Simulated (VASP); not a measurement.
The system is TiPd.

```
CELL_PARAMETERS angstrom
3.18000 0.00000 0.00000
0.00000 3.18000 0.00000
0.00000 0.00000 3.18000
ATOMIC_POSITIONS crystal
Pd 0.00000 0.00000 0.00000
Ti 0.50000 0.50000 0.50000
```

```yaml
Program: VASP 6.6.1
Task: relaxation of cell and atoms
Functional: PBEsol
Potentials_or_basis: VASP PAW PBE potentials, release 64 (Pd, Ti_sv)
Cutoff: 600 eV
k_mesh: 8 × 8 × 8
Occupations: fermi-dirac, width 0.05 eV
Spin: no spin polarisation
```

At the start: pressure -6.9 GPa; volume 16.08 Å³/atom.

**Question.** Where does the relaxation end?

**Answer.** Over 4 steps the energy falls by 16.1 meV/atom and the volume is 15.36 Å³/atom (-4.4 %); space group Pm-3m (No. 221, to 0.05 Å).

Step by step:
```tsv
step	energy change (eV)	largest force (eV/Å)	pressure (GPa)	volume (Å³)
1	0.0000	0.0000	-6.95	32.16
2	0.0244	0.0000	11.13	29.02
3	-0.0322	0.0000	-0.11	30.75
4	-0.0322	0.0000	0.05	30.73
```

Final structure:
```xyz
2
Lattice="3.1321 0.0000 0.0000 0.0000 3.1321 0.0000 0.0000 0.0000 3.1321" Properties=species:S:1:pos:R:3 pbc="T T T"
Pd    0.0000    0.0000    0.0000
Ti    1.5661    1.5661    1.5661
```

Caveat: the PAW data sets were made with another functional, which shifts forces and pressure a little.

Cost: the PBEsol cell relaxation behind this (2 atoms in its input) needed 3.4 min of wall time on one MPI rank of Intel Xeon Platinum 8259CL (Skylake/Cascade Lake). Command: `mpirun -np 1 vasp_std > vasp.out`. The host was shared, so the time is rough.
